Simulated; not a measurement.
**Fe: equation of state with r2SCAN**

**The experiment to reproduce.**

From “Pressure Induced Densification and Compression in a Reprocessed Borosilicate Glass”, 2018, pmc:5793612, for a bulk crystal of Fe: bulk modulus 166.4 GPa.

Crystal: Fe.

```
Fe
1.0
    -1.44300    1.44300    1.44300
     1.44300   -1.44300    1.44300
     1.44300    1.44300   -1.44300
Fe
1
Direct
  0.00000 0.00000 0.00000
```

```json
{
 "Program": "unnamed code",
 "Task": "equation of state",
 "Functional": "r2SCAN",
 "Potentials or basis": "all-electron LAPW, scalar-relativistic",
 "Basis error allowed": "0.001 eV/atom",
 "k mesh": "13 × 13 × 13",
 "Occupations": "fermi-dirac, width 0.05 eV",
 "Spin": "collinear spin, ferromagnetic start",
 "Starting moments": "[3.0] μB"
}
```

```yaml
Equilibrium_volume: 11.77 Å³/atom
Bulk_modulus: 201 GPa
Pressure_derivative_of_the_bulk_modulus: 5.2
```

Energy against volume, from the lowest point:
| volume (Å³/atom) | energy (meV/atom) |
| --- | --- |
| 11.298 | 13.17 |
| 11.538 | 3.11 |
| 11.778 | 0.00 |
| 12.019 | 3.13 |
| 12.259 | 11.58 |
| 12.499 | 24.77 |
| 12.740 | 42.28 |

All runs of the series together: 2 min on 2 threads of Intel(R) Xeon(R) Platinum 8259CL CPU @ 2.50GHz (Skylake/Cascade Lake), on a shared host.

A measured bulk modulus of Fe is 166.4 GPa (quoted in “Pressure Induced Densification and Compression in a Reprocessed Borosilicate Glass”, 2018, pmc:5793612); the calculated 201 GPa misses it by +20.7 %. The fit is for a static lattice scaled at fixed shape and fixed fractional positions.
